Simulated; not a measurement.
**BaZnSO: a O atom hops into a vacancy**

One O atom is taken out of a 2×1×1 supercell of BaZnSO. How high is the barrier for its neighbour O7, 3.05 Å away, to move into the hole? The program relaxes both ends, then the band.

Program: an electronic-structure code. Level of theory: DFT PBE, plane waves, PAW, scalar-relativistic, no spin polarisation. These are calculated values, not measurements.

## (1) Starting point

The cell holds 15 atoms (Ba4O3S4Zn4): a = 8.000 Å, b = 6.790 Å, c = 6.177 Å, α = 90.00°, β = 90.00°, γ = 72.87°.

The empty site lies at (0.02, 0.01, -0.01) Å, and O7 starts at (0.02, -0.02, -3.06) Å. All atoms were shaken by about 0.02 Å to break the symmetry.

Coordinates:

```xyz
15
Lattice="8.0004 0.0000 0.0000 2.0001 -6.4892 0.0000 0.0000 0.0000 -6.1766" Properties=species:S:1:pos:R:3 pbc="T T T"
Ba    1.9857   -1.4189   -4.6118
Ba    3.9761   -5.1098   -1.5924
Zn    1.9772   -5.2245   -4.6401
Zn    3.9857   -1.2693   -1.5361
S     4.0055   -3.9578   -4.6520
S     1.9831   -2.4986   -1.5811
O     0.0216   -0.0221   -3.0552
Ba    5.9864   -1.4133   -4.6359
Ba    7.9779   -5.0967   -1.5424
Zn    5.9707   -5.2216   -4.6638
Zn    8.0034   -1.2564   -1.5262
S     7.9792   -3.9218   -4.6405
S     5.9867   -2.5502   -1.5334
O     4.0083    0.0025    0.0100
O     4.0220   -0.0043   -3.0536
```

## (2) Nudged elastic band

crystal.atoms is the first end and neb.final_atoms the second, which differs in O7 alone.

input.yaml reads:

```yaml
crystal:
  lattice:
    - [8.000364, 0.0, 0.0]
    - [2.000091, -6.489151, 0.0]
    - [0.0, 0.0, -6.17661]
  atoms:
    - { symbol: Ba, position: [0.19353891, 0.21864984, 0.74665505] }
    - { symbol: Ba, position: [0.30013402, 0.78743675, 0.25781827] }
    - { symbol: Zn, position: [0.04585961, 0.80511631, 0.75123013] }
    - { symbol: Zn, position: [0.44928899, 0.19559695, 0.24870333] }
    - { symbol: S, position: [0.34818421, 0.60990509, 0.75316027] }
    - { symbol: S, position: [0.15161592, 0.38504021, 0.25598118] }
    - { symbol: O, position: [0.00184856, 0.00341266, 0.49464537] }
    - { symbol: Ba, position: [0.69381922, 0.21778827, 0.75055689] }
    - { symbol: Ba, position: [0.80083061, 0.78542453, 0.24971149] }
    - { symbol: Zn, position: [0.54513305, 0.80466539, 0.75506947] }
    - { symbol: Zn, position: [0.95197636, 0.19361928, 0.24709984] }
    - { symbol: S, position: [0.84626195, 0.60436361, 0.75130414] }
    - { symbol: S, position: [0.65005678, 0.39299044, 0.24826608] }
    - { symbol: O, position: [0.50111647, -0.00038594, -0.00162476] }
    - { symbol: O, position: [0.50256603, 0.00066393, 0.49437386] }
kpoints:
  mp_grid: { grid: [2, 2, 2] }
magnetization:
  spin_polarized: false
scf:
  occupations: { method: fermi_dirac, width: 0.1 }
hamiltonian:
  pseudopotentials: { kind: paw }
  xc: pbe
basis:
  ecutwfc: 420
neb:
  images: 3
  relax_end_points: true
  climbing: true
  f_tol: 0.05
  max_iterations: 40
  order_check: false
  final_atoms:
    - { symbol: Ba, position: [0.19353891, 0.21864984, 0.74665505] }
    - { symbol: Ba, position: [0.30013402, 0.78743675, 0.25781827] }
    - { symbol: Zn, position: [0.04585961, 0.80511631, 0.75123013] }
    - { symbol: Zn, position: [0.44928899, 0.19559695, 0.24870333] }
    - { symbol: S, position: [0.34818421, 0.60990509, 0.75316027] }
    - { symbol: S, position: [0.15161592, 0.38504021, 0.25598118] }
    - { symbol: O, position: [0.00287996, -0.0020448, 0.00150448] }
    - { symbol: Ba, position: [0.69381922, 0.21778827, 0.75055689] }
    - { symbol: Ba, position: [0.80083061, 0.78542453, 0.24971149] }
    - { symbol: Zn, position: [0.54513305, 0.80466539, 0.75506947] }
    - { symbol: Zn, position: [0.95197636, 0.19361928, 0.24709984] }
    - { symbol: S, position: [0.84626195, 0.60436361, 0.75130414] }
    - { symbol: S, position: [0.65005678, 0.39299044, 0.24826608] }
    - { symbol: O, position: [0.50111647, -0.00038594, -0.00162476] }
    - { symbol: O, position: [0.50256603, 0.00066393, 0.49437386] }
```

Started as:

```console
> dft run input.yaml --threads 4 --pin off --max-ram 8192MiB --backend cpu --events-out ev --progress --plain --runs-dir out
```

The log of the run, cut to the lines that bear on the results:

```text
Warning: neb: disabling space-group detection — the band's intermediate images generally break the endpoint symmetry, so no spatial operation reduces the k-mesh or symmetrises the density, except that a semilocal band can use its path's symmetry ahead of convergence; time reversal is [...]
Warning: RAYON_NUM_THREADS=4 ignored (pool sized by the plan → 4); use --threads N
[...]
Pseudopotentials: kind: paw
Pseudopotential: Ba, paw, valence charge 10, recommended cutoff 420 eV (normal), Ba.paw
Pseudopotential: Zn, paw, valence charge 12, recommended cutoff 420 eV (normal), Zn.paw
Pseudopotential: S, paw, valence charge 6, recommended cutoff 420 eV (normal), S.paw
Pseudopotential: O, paw, valence charge 6, recommended cutoff 420 eV (normal), O.paw
Functional definition: PBE
[...]
parallel-image band execution: 3 concurrent image workers
NEB image 0
Crystal: 15 atoms, lattice volume = 320.662 Å³
Basis set: ecut = 420 eV, 6271 PW (Γ), exchange–correlation on 108×96×90 points (8 copies of the dense FFT grid, shifted against one another)
Bands: 80, of which v1, the nominal top of the filled ones, is band 65 counted from 1 (64 counted from 0)
Symmetry: 1 space group operations
k-points: 8
[...]
SCF iter   1: F=—  HF=-42401.492551 eV  |F-HF|=—  |Δ(HF+E_count)|=         —  Δρ=2.64e-3  dr2=3.78e-2  ethr=1.77e-3  ⟨swp⟩=10.5  Hψ=3429  notcnv=0
[...]
NSCF: frozen V_eff on 8 k-points
NEB image 4
[...]
NSCF: frozen V_eff on 8 k-points
NEB end point (image 0): max|allowed force component| = 6.504e-1 eV/Å (the criterion of neb.relax_end_points is 1.000e-2)
NEB end point (image 4): max|allowed force component| = 6.348e-1 eV/Å (the criterion of neb.relax_end_points is 1.000e-2)
NEB image 0, for its relaxation
[...]
NEB image 0, for its relaxation
[...]
NEB image 0, for its relaxation
[...]
NEB image 0, for its relaxation
[...]
SCF iter   4: F=—  HF=-42401.872515 eV  |F-HF|=—  |Δ(HF+E_count)|=   2.26e-3  Δρ=3.69e-4  dr2=5.60e-4  ethr=8.87e-6  ⟨swp⟩=2.0  Hψ=1092  notcnv=0  defer=20
```

## (3) The output, continued

The log, continued, cut to the lines that bear on the results:

```text
SCF iter   5: F=—  HF=-42401.872502 eV  |F-HF|=—  |Δ(HF+E_count)|=   1.28e-5  Δρ=1.61e-4  dr2=7.24e-5  ethr=4.30e-7  ⟨swp⟩=2.0  Hψ=1088  notcnv=0  defer=20
[...]
NEB image 0, for its relaxation
[...]
NEB image 0, for its relaxation
[...]
NEB image 0, for its relaxation
[...]
NEB image 0, for its relaxation
[...]
NEB image 0
[...]
NSCF: frozen V_eff on 8 k-points
NEB end point (image 0): relaxed in 59 SCF iterations, 0.411348 eV lower, largest move of an atom 0.416 Å; not tested for a saddle point
NEB image 4, for its relaxation
[...]
NEB image 4, for its relaxation
[...]
NEB image 4, for its relaxation
[...]
NEB image 4, for its relaxation
[...]
NEB image 4, for its relaxation
[...]
SCF iter   9: F=—  HF=-42401.892917 eV  |F-HF|=—  |Δ(HF+E_count)|=   1.08e-7  Δρ=6.72e-6  dr2=1.19e-7  ethr=7.69e-11  ⟨swp⟩=4.4  Hψ=2235  notcnv=0
```

## (4) The output, continued

Output, continued, cut to the lines that bear on the results:

```text
SCF iter  10: F=-42401.892917 eV  HF=-42401.892917 eV  |F-HF|=1.62e-9  |Δ(HF+E_count)|=   2.25e-8  Δρ=1.04e-6  dr2=4.28e-9  ethr=7.69e-11  ⟨swp⟩=4.0  Hψ=2012  notcnv=0
[...]
NEB image 4, for its relaxation
[...]
NEB image 4, for its relaxation
[...]
NEB image 4, for its relaxation
[...]
NEB image 4
[...]
NSCF: frozen V_eff on 8 k-points
NEB end point (image 4): relaxed in 60 SCF iterations, 0.448210 eV lower, largest move of an atom 0.425 Å; not tested for a saddle point
NEB image 1
[...]
NEB image 2
[...]
NEB image 3
[...]
SCF iter   9: F=-42395.679348 eV  HF=-42395.679348 eV  |F-HF|=2.13e-8  |Δ(HF+E_count)|=   2.71e-7  Δρ=5.01e-6  dr2=7.79e-8  ethr=7.69e-11  ⟨swp⟩=3.0  Hψ=2824  notcnv=0
[...]
NEB iter   1: max|band force component| = 1.793e2 eV/Å  barrier→ = 39.2210 eV  barrier← = 39.2211 eV  Δτ_max = 0.2000 Å  (51 SCF iters)
[...]
    - { symbol: S, position: [0.33711834108345895, 0.6352671260571571, 0.7501447624761336] }
    - { symbol: S, position: [0.1520668277018331, 0.3807379236861245, 0.25051757649592116] }
    - { symbol: O, position: [0.0258526032764661, -0.08688099104064739, 0.2510033166090371] }
    - { symbol: Ba, position: [0.6618985509754874, 0.24065590262172307, 0.7505208434801064] }
    - { symbol: Ba, position: [0.792909804838754, 0.7623341022508601, 0.2499790547804349] }
    - { symbol: Zn, position: [0.5500293181161716, 0.8055839812477991, 0.7502069330663622] }
    - { symbol: Zn, position: [0.9559909860362575, 0.19599019138197318, 0.25181423978617684] }
    - { symbol: S, position: [0.8432721865361139, 0.6175262388445575, 0.7498900770136595] }
    - { symbol: S, position: [0.6621584907173076, 0.363046818911672, 0.25042647320465145] }
    - { symbol: O, position: [0.49475409986344876, 0.010086739121795751, -0.006939686211834212] }
    - { symbol: O, position: [0.4944122418396548, 0.010859847361865134, 0.5084688061364984] }
```

It took 4.3 min on 4 threads of Arm Neoverse V1, shared host; peak memory 1.5 GiB.

## (5) What the band shows

Images 0 and 4 are the ends. Energies count from image 0; the path length is the program's own measure over all atoms.

| image | path (Å) | energy (eV) | O7 x y z (Å) | band force (eV/Å) |
| --- | --- | --- | --- | --- |
| 0 | 0.000 | 0.0000 | -0.01 0.00 -3.09 | - |
| 1 | 0.914 | 0.4281 | 0.02 0.44 -2.43 | 0.049 |
| 2* | 1.828 | 1.0336 | 0.03 0.56 -1.55 | 0.017 |
| 3 | 2.742 | 0.4291 | 0.02 0.44 -0.67 | 0.034 |
| 4 | 3.656 | -0.0001 | 0.00 0.00 0.00 | - |

The star marks the climbing image.

image, energy (eV) and a bar:
```
        0      0.000 
        1      0.428 ############
        2      1.034 ##############################
        3      0.429 ############
        4      0.000
```

The top of the band by iteration:

| iteration | highest image above image 0 (eV) | largest band force (eV/Å) |
| --- | --- | --- |
| 1 | 39.2210 | 179.267 |
| 2 | 8.4934 | 43.820 |
| 3 | 4.9573 | 25.235 |
| 4 | 2.6279 | 12.683 |
| 5 | 1.5475 | 5.384 |
| 6 | 1.1804 | 2.145 |
| 7 | 1.0558 | 0.507 |
| 8 | 1.4237 | 1.248 |
| 9 | 1.0593 | 0.306 |
| 10 | 1.0390 | 0.141 |
| 11 | 1.0344 | 0.059 |
| 12 | 1.0336 | 0.049 |

The band as a trajectory file:

```xyz
15
Lattice="8.000 0.000 0.000 2.000 -6.489 0.000 0.000 0.000 -6.177" Properties=species:S:1:pos:R:3 pbc="T T T" image=0 dE=0.0000
Ba    2.039   -1.499   -4.490
Ba    4.062   -5.013   -1.668
Zn    1.985   -5.511   -4.942
Zn    3.984   -1.266   -1.485
S     3.958   -4.073   -4.705
S     1.954   -2.431   -1.451
O    -0.006   -0.001   -3.090
Ba    5.916   -1.478   -4.515
Ba    7.944   -4.993   -1.691
Zn    5.998   -5.225   -4.691
Zn    7.997   -0.984   -1.246
S     8.029   -4.062   -4.729
S     6.024   -2.420   -1.476
O     3.993   -0.010    0.008
O     3.991    0.003   -3.084
15
Lattice="8.000 0.000 0.000 2.000 -6.489 0.000 0.000 0.000 -6.177" Properties=species:S:1:pos:R:3 pbc="T T T" image=1 dE=0.4281
Ba    2.128   -1.579   -4.600
Ba    4.095   -4.969   -1.572
Zn    1.961   -5.620   -4.684
Zn    3.973   -1.227   -1.552
S     3.972   -4.103   -4.650
S     1.965   -2.448   -1.521
O     0.019    0.441   -2.430
Ba    5.812   -1.554   -4.618
Ba    7.929   -4.969   -1.568
Zn    6.011   -5.233   -4.659
Zn    8.019   -1.154   -1.352
S     8.000   -4.034   -4.643
S     6.026   -2.383   -1.542
O     3.982   -0.071    0.034
O     3.976   -0.050   -3.134
15
Lattice="8.000 0.000 0.000 2.000 -6.489 0.000 0.000 0.000 -6.177" Properties=species:S:1:pos:R:3 pbc="T T T" image=2 dE=1.0336
Ba    2.148   -1.598   -4.637
Ba    4.175   -4.927   -1.546
Zn    1.949   -5.676   -4.625
Zn    3.960   -1.208   -1.548
S     3.968   -4.122   -4.633
S     1.978   -2.471   -1.547
O     0.033    0.564   -1.550
Ba    5.777   -1.562   -4.636
Ba    7.868   -4.947   -1.544
Zn    6.012   -5.228   -4.634
Zn    8.040   -1.272   -1.555
S     7.982   -4.007   -4.632
S     6.024   -2.356   -1.547
O     3.978   -0.065    0.043
O     3.977   -0.070   -3.141
15
Lattice="8.000 0.000 0.000 2.000 -6.489 0.000 0.000 0.000 -6.177" Properties=species:S:1:pos:R:3 pbc="T T T" image=3 dE=0.4291
Ba    2.128   -1.577   -4.675
Ba    4.095   -4.971   -1.520
Zn    1.961   -5.617   -4.569
Zn    3.972   -1.228   -1.544
S     3.970   -4.103   -4.617
S     1.964   -2.445   -1.574
O     0.021    0.443   -0.671
Ba    5.811   -1.552   -4.654
Ba    7.930   -4.971   -1.520
Zn    6.010   -5.233   -4.609
Zn    8.019   -1.147   -1.754
S     8.002   -4.035   -4.623
S     6.027   -2.379   -1.551
O     3.976   -0.049    0.040
O     3.981   -0.073   -3.130
15
Lattice="8.000 0.000 0.000 2.000 -6.489 0.000 0.000 0.000 -6.177" Properties=species:S:1:pos:R:3 pbc="T T T" image=4 dE=-0.0001
Ba    2.035   -1.498   -4.786
Ba    4.064   -5.012   -1.431
Zn    1.987   -5.507   -4.332
Zn    3.983   -1.264   -1.604
S     3.960   -4.068   -4.570
S     1.952   -2.429   -1.649
O    -0.005   -0.003   -0.004
Ba    5.920   -1.477   -4.759
Ba    7.942   -4.993   -1.409
Zn    5.997   -5.224   -4.577
Zn    7.998   -0.982   -1.852
S     8.030   -4.062   -4.547
S     6.023   -2.417   -1.622
O     3.991   -0.011    0.007
O     3.991    0.020   -3.074
```

## (6) What came out

```
                    quantity                                                                   value
      relaxation of the ends  0.411 eV lower, moves up to 0.42 Å; 0.448 eV lower, moves up to 0.42 Å
            barrier forwards                                                                 1.03 eV
           barrier backwards                                                                 1.03 eV
second end relative to first                                                                0.000 eV
               highest image                                                   2 of 0 to 4, climbing
             band iterations                                                                      12
```

What this shows: Along this path the system climbs 1.03 eV from the first end (40 kT at 300 K), which at an assumed attempt frequency of 10^13 s⁻¹ means a rate near 10^-4 s⁻¹. The ends differ by 1 meV at most. The input switches the test of curvatures off, so the top was not shown to be a first-order saddle. In 15 atoms the vacancy feels its images, and neither cell size nor mesh was tested. The vacancy is neutral; charged ones, often the stable form in such a crystal, weren't run, and their barriers can differ. The k-mesh is coarse.
